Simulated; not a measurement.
# SbAs (R3m): settings compared, part 2 of 2

Earlier steps stand in the parts before.

## Step 3: Relaxation of cell and atoms, revPBE+D4

Input file input.yaml:

```yaml
crystal:
  lattice:
    - [2.0327141219, 1.1735880455, 3.7165943]
    - [-2.0327141219, 1.1735880455, 3.7165943]
    - [0.0, -2.3471760909, 3.7165943]
  atoms:
    - { symbol: Sb, position: [0.77090159, 0.77090159, 0.77090159] }
    - { symbol: As, position: [0.22910041, 0.22910041, 0.22910041] }
hamiltonian:
  xc: revpbe
  pseudopotentials: { kind: paw }
  dispersion: d4
kpoints:
  mp_grid: { grid: [8, 8, 8] }
scf:
  occupations: { method: fermi_dirac, width: 0.05 }
output:
  forces: true
  stress: true
relax:
  f_tol: 0.01
  max_steps: 40
  cell: { stress_tol: 0.05 }
```

Potentials or basis: built-in PAW.

Started as:

```console
dft run input.yaml --threads 2 --pin off --max-ram 5632MiB --backend cpu --events-out ev --progress --plain --runs-dir out
```

Log:

```text
Warning: RAYON_NUM_THREADS=2 ignored (pool sized by the plan → 2); use --threads N
Engine: dft, x86_64-unknown-linux-gnu
Pseudopotentials: kind: paw
Pseudopotential: Sb, paw, valence charge 15, recommended cutoff 420 eV (normal), Sb.paw
Pseudopotential: As, paw, valence charge 15, recommended cutoff 420 eV (normal), As.paw
Functional definition: revPBE
  parameter kappa = 1.245
  parameter beta = 0.06672455060314922
  exchange = pbe_x(kappa = kappa, mu = beta*pi^2/3)
  correlation = pbe_c(beta = beta)
Crystal: 2 atoms, lattice volume = 53.197 Å³
Basis set: ecut = 420 eV, 1027 PW (Γ), exchange–correlation on 60×60×60 points (8 copies of the dense FFT grid, shifted against one another)
Bands: 19, of which v1, the nominal top of the filled ones, is band 15 counted from 1 (14 counted from 0)
Symmetry: 6 space group operations
Space group: R3m (ITA 160), of the structure as read, at distance tolerance 3.8e-5 Å
k-points: 65 of 512 (time reversal used)
Non-local potential: Sb, projectors of the file, l = 0: 2, l = 1: 2, l = 2: 2, l = 3: 2
Non-local potential: As, projectors of the file, l = 0: 2, l = 1: 2, l = 2: 3, l = 3: 1
PAW form: soft (Blöchl's): semilocal exchange-correlation on the pseudo side does not see the compensation charge
PAW frozen core: Sb, regenerated for the run's functional, and the local potential with it (the file was generated under x = pbe(κ = 0.804, μ = 0.2195149727645171), c = pbe(β = 0.06672455060314922))
PAW frozen core: As, regenerated for the run's functional, and the local potential with it (the file was generated under x = pbe(κ = 0.804, μ = 0.2195149727645171), c = pbe(β = 0.06672455060314922))
PAW one-centre angular grid: Sb, 590 points (default); XC on 64 Gauss nodes
PAW one-centre angular grid: As, 590 points (default); XC on 64 Gauss nodes
Initial density: superposition of atomic densities (neutral atoms: chi_scale 0, normalization atom), corrected by the library's trained network
Initial wavefunctions: pseudopotential atomic-orbital guess
Functional: x = revpbe(κ = 1.245, μ = 0.2195149727645171), c = pbe(β = 0.06672455060314922)
SCF iter   1: F=—  HF=-11352.539778 eV  |F-HF|=—  |Δ(HF+E_count)|=         —  Δρ=2.60e-3  dr2=3.61e-3  ethr=1.77e-3  ⟨swp⟩=6.0  Hψ=6244  notcnv=0
preconditioner: auto → Kerker (q_TF=auto, 2.480 Å⁻¹)  [metal: Δε(μ)=0.136 eV  Ē_g=9.244 eV  σ=0.050 eV  W_gap=0.46  n_scr=14 (ndim 8)  ℏωp=16.1 eV  f_vac=0.006  D(μ)=0.19/eV (n_scr^D=0)]
SCF iter   2: F=—  HF=-11352.538402 eV  |F-HF|=—  |Δ(HF+E_count)|=   1.38e-3  Δρ=1.20e-3  dr2=8.29e-4  ethr=1.20e-5  ⟨swp⟩=2.8  Hψ=2883  notcnv=0
SCF iter   3: F=—  HF=-11352.538464 eV  |F-HF|=—  |Δ(HF+E_count)|=   6.13e-5  Δρ=3.85e-4  dr2=7.33e-5  ethr=2.76e-6  ⟨swp⟩=2.8  Hψ=2072  notcnv=0
SCF iter   4: F=—  HF=-11352.538473 eV  |F-HF|=—  |Δ(HF+E_count)|=   9.37e-6  Δρ=1.63e-4  dr2=1.66e-5  ethr=2.44e-7  ⟨swp⟩=2.0  Hψ=2211  notcnv=0
SCF iter   5: F=—  HF=-11352.538480 eV  |F-HF|=—  |Δ(HF+E_count)|=   6.77e-6  Δρ=6.63e-5  dr2=4.18e-6  ethr=5.53e-8  ⟨swp⟩=2.6  Hψ=1890  notcnv=0
SCF iter   6: F=—  HF=-11352.538482 eV  |F-HF|=—  |Δ(HF+E_count)|=   1.91e-6  Δρ=2.38e-5  dr2=5.30e-7  ethr=1.39e-8  ⟨swp⟩=2.0  Hψ=1554  notcnv=0
SCF iter   7: F=-11352.538482 eV  HF=-11352.538482 eV  |F-HF|=6.14e-9  |Δ(HF+E_count)|=   4.78e-7  Δρ=8.07e-6  dr2=4.19e-8  ethr=3.33e-10  ⟨swp⟩=5.0  Hψ=4222  notcnv=0
SCF 1 converged in 7 iterations: F = -11352.538482 eV  dr2 = 4.19e-8
relax step   1: F+E_penalty+E_count = -11352.53848235 eV  Δ(F+E_penalty+E_count) = +0.000e0 eV  max|allowed force component| = 1.993e-1 eV/Å  Δτ_max = 0.0000 Å  P = -2.520 GPa  Ω = 53.197 Å³  (7 SCF iters, dr2 threshold 1.00e-7 eV, accepted)
Crystal: 2 atoms, lattice volume = 47.459 Å³
Basis set: ecut = 420 eV, 929 PW (Γ), exchange–correlation on 60×60×60 points (8 copies of the dense FFT grid, shifted against one another)
Initial density: handed on by an earlier stage of this run
Initial wavefunctions: those handed on with the density
[... 67 lines left out ...]
Crystal: 2 atoms, lattice volume = 48.857 Å³
iter 1 solved again at ethr=1.37e-8 eV; its pass at ethr=3.10e-3 eV (dr2=4.12e-6 eV) is discarded
SCF iter   1: F=—  HF=-11352.597980 eV  |F-HF|=—  |Δ(HF+E_count)|=         —  Δρ=1.23e-4  dr2=4.55e-6  ethr=1.37e-8  ⟨swp⟩=3.1  Hψ=7215  notcnv=0
preconditioner: auto → Kerker (q_TF=auto, 2.515 Å⁻¹)  [metal: Δε(μ)=0.039 eV  Ē_g=9.577 eV  σ=0.050 eV  W_gap=0.19  n_scr=14 (ndim 8)  ℏωp=16.8 eV  f_vac=0.000  D(μ)=0.35/eV (n_scr^D=0)]
SCF iter   2: F=—  HF=-11352.597978 eV  |F-HF|=—  |Δ(HF+E_count)|=   1.36e-6  Δρ=7.34e-5  dr2=1.74e-6  ethr=1.37e-8  ⟨swp⟩=1.0  Hψ=1235  notcnv=0
SCF iter   3: F=—  HF=-11352.597978 eV  |F-HF|=—  |Δ(HF+E_count)|=   1.45e-7  Δρ=8.13e-6  dr2=3.39e-8  ethr=5.80e-9  ⟨swp⟩=3.0  Hψ=2203  notcnv=0
SCF iter   4: F=-11352.597978 eV  HF=-11352.597978 eV  |F-HF|=5.17e-9  |Δ(HF+E_count)|=   1.36e-8  Δρ=4.86e-6  dr2=1.42e-8  ethr=5.05e-11  ⟨swp⟩=5.0  Hψ=5380  notcnv=0
SCF 8 converged in 4 iterations: F = -11352.597978 eV  dr2 = 1.42e-8
relax step   8: F+E_penalty+E_count = -11352.59797821 eV  Δ(F+E_penalty+E_count) = -2.370e-5 eV  max|allowed force component| = 1.794e-3 eV/Å  Δτ_max = 0.0021 Å  P = -0.011 GPa  Ω = 48.857 Å³  energy of the carried Pulay correction = +7.940e-4 eV  (4 SCF iters, dr2 threshold 1.51e-8 eV, accepted)
Initial wavefunctions: pseudopotential atomic-orbital guess (no wavefunctions were taken with the density)
iter 1 solved again at ethr=2.04e-7 eV; its pass at ethr=3.10e-3 eV (dr2=6.13e-5 eV) is discarded
SCF iter   1: F=—  HF=-11352.597210 eV  |F-HF|=—  |Δ(HF+E_count)|=         —  Δρ=7.53e-5  dr2=3.57e-7  ethr=2.04e-7  ⟨swp⟩=2.9  Hψ=9092  notcnv=0
preconditioner: auto → Kerker (q_TF=auto, 2.515 Å⁻¹)  [metal: Δε(μ)=0.040 eV  Ē_g=9.577 eV  σ=0.050 eV  W_gap=0.19  n_scr=14 (ndim 8)  ℏωp=16.8 eV  f_vac=0.000  D(μ)=0.35/eV (n_scr^D=0)]
SCF iter   2: F=—  HF=-11352.597211 eV  |F-HF|=—  |Δ(HF+E_count)|=   1.15e-6  Δρ=4.25e-5  dr2=1.70e-7  ethr=1.19e-9  ⟨swp⟩=2.0  Hψ=2213  notcnv=0
SCF iter   3: F=—  HF=-11352.597211 eV  |F-HF|=—  |Δ(HF+E_count)|=   3.81e-7  Δρ=1.47e-5  dr2=2.30e-8  ethr=5.65e-10  ⟨swp⟩=2.0  Hψ=1569  notcnv=0
SCF iter   4: F=—  HF=-11352.597211 eV  |F-HF|=—  |Δ(HF+E_count)|=   4.44e-8  Δρ=2.00e-6  dr2=1.16e-9  ethr=7.65e-11  ⟨swp⟩=2.0  Hψ=2201  notcnv=0
SCF iter   5: F=—  HF=-11352.597211 eV  |F-HF|=—  |Δ(HF+E_count)|=  1.09e-10  Δρ=3.01e-7  dr2=7.31e-11  ethr=3.88e-12  ⟨swp⟩=2.0  Hψ=1959  notcnv=0
SCF iter   6: F=-11352.597211 eV  HF=-11352.597211 eV  |F-HF|=7.28e-12  |Δ(HF+E_count)|=  1.82e-11  Δρ=8.91e-8  dr2=6.35e-12  ethr=1.00e-12  ⟨swp⟩=6.0  Hψ=4983  notcnv=0
SCF 9 converged in 6 iterations: F = -11352.597211 eV  dr2 = 6.35e-12
relax step   9: F+E_penalty+E_count = -11352.59721130 eV  Δ(F+E_penalty+E_count) = +7.669e-4 eV  max|allowed force component| = 1.782e-3 eV/Å  Δτ_max = 0.0000 Å  P = -0.012 GPa  Ω = 48.857 Å³  stress off target by 1.69e-2 GPa  SCF on the basis re-selected at this cell (its energy is not comparable with the rows above)  (6 SCF iters)
basis re-selected at this cell: Δ(F+E_penalty+E_count) = +7.669e-4 eV, ΔP = -0.001 GPa vs the last step (what re-selecting the basis moved, of the pressure what is left beyond the Pulay correction that the steps carried, after the strain that the cell walked since its last selection, with what the two solves' SCF thresholds leave and, on support functions, any second-order correction that the steps lacked; it is no measure of the basis error at this ecutwfc). This SCF's stress stands 1.69e-2 GPa from its target on what of the cell is left free (relax.cell.stress_tol is 5.00e-2 GPa) and its largest allowed force component is 1.78e-3 eV/Å (relax.f_tol is 1.00e-2 eV/Å): within both
SCF converged after 6 iterations
Free energy (F): -11352.597211 eV
Harris-Foulkes:  -11352.597211 eV  (|F-HF|=7.28e-12)
Internal energy: -11352.594355 eV  (E = F + TS)
E sigma→0 (E₀):  -11352.595783 eV
Entropy (-TS):   -0.002856 eV (-1.428 meV/atom)
Fermi energy:    11.392079 eV
--- Per-component energies (eV) ---
  E_band       = -377.187876
  E_kinetic    = 310.049403
  E_local      = -3174.655010  (includes V_loc(G=0)·N_el)
  E_nonlocal   = -309.974463
  E_hartree    = 1616.438258
  E_xc         = -218.335714
  E_vxc        = -175.967460  (∫ρ·V_xc dr)
  E_paw        = -6419.936117  (= ΣΔE_a)
  E_vpaw       = -259.516778  (= ΣTr[D̂ρ^β])
  E_aug_tail   = 0.000006  (compensation charges beyond the density's cutoff)
  E_ewald      = -3154.320721
  E_disp       = -1.684771  (pairwise vdW)
  E_core_change = -0.175226  (= ΣΔE_core)
  E_smearing   = -0.002856  (= −TS)
  E_closure    = 0.000000  (closes the sum)
  Σ components = -11352.597211   (vs F -11352.597211, Δ=0.00e0)
--- Forces (eV/Å), atoms counted from 1 ---
  atom   1  Sb    -0.00000000     0.00000000     0.00178218
  atom   2  As     0.00000000    -0.00000000    -0.00178214
  max |Σ_I F_I| component: 4.36e-8 eV/Å
--- Stress (GPa, compression-positive) ---
       -0.009022      -0.000000      -0.000000
       -0.000000      -0.009022      -0.000000
       -0.000000      -0.000000      -0.016921
  P = ⅓ Tr σ = -0.0117 GPa (-0.117 kbar)
--- Relaxed structure (8 steps of the walk, 7 accepted, 1 SCFs on fresh bases) ---
  F+E_penalty+E_count = -11352.59721130 eV   max|allowed force component| = 1.782e-3 eV/Å   (the final SCF, on the basis selected at the relaxed cell)
  cell:  # Å, volume = 48.8573 Å³
    - [2.0208296439169757, 1.1667265389173291, 3.4536603776521746]
    - [-2.0208296439169757, 1.1667265389173291, 3.4536603776521746]
    - [-1.1556394153562067e-33, -2.3334530777881954, 3.453660377667871]
  atoms:
    - { symbol: Sb, position: [0.7648067278743376, 0.7648067278743376, 0.7648067278743377] }
    - { symbol: As, position: [0.23519527212566244, 0.23519527212566244, 0.2351952721256625] }
```

Run time: 40 s. Hardware: 2 threads of Intel Xeon at 2.50GHz (Skylake/Cascade Lake), shared host; peak memory 0.44 GiB.

What came out:

- Free energy: -11352.5972 eV
- Relaxed volume: 24.43 Å³/atom
- Relaxed cell: a = 4.168 Å, b = 4.168 Å, c = 4.168 Å, α = 58.00°, β = 58.00°, γ = 58.00°
- Space group after relaxing (to 0.05 Å): R3m (No. 160)
- Energy gained by relaxing: 29.4 meV/atom
- Ionic steps: 8
- Pressure after relaxing: 0.0 GPa

Step by step:
| step | energy change (eV) | largest force (eV/Å) | volume (Å³) |
| --- | --- | --- | --- |
| 1 | 0.0000 | 0.1993 | 53.20 |
| 2 | -0.0391 | 0.1170 | 47.46 |
| 3 | -0.0568 | 0.0263 | 49.05 |
| 4 | -0.0581 | 0.0032 | 48.99 |
| 5 | -0.0593 | 0.0134 | 49.01 |
| 6 | -0.0595 | 0.0156 | 48.80 |
| 7 | -0.0595 | 0.0018 | 48.86 |
| 8 | -0.0587 | 0.0018 | 48.86 |

Final structure:
```cif
data_structure
_symmetry_space_group_name_H-M 'P 1'
_symmetry_Int_Tables_number 1
_cell_length_a 4.1681
_cell_length_b 4.1681
_cell_length_c 4.1681
_cell_angle_alpha 58.003
_cell_angle_beta 58.003
_cell_angle_gamma 58.003
_cell_volume 48.86
loop_
_atom_site_label
_atom_site_type_symbol
_atom_site_fract_x
_atom_site_fract_y
_atom_site_fract_z
_atom_site_occupancy
Sb1 Sb 0.76481 0.76481 0.76481 1
As1 As 0.23520 0.23520 0.23520 1
```

Caveat: the plane-wave basis is chosen anew once the cell has moved, so the energies of steps on either side of that aren't comparable; the PAW data sets come from PBE, with cores solved anew for the run's functional, which leaves a small shift of forces and pressure. Spin-orbit coupling is left out, which matters for the levels of Sb.
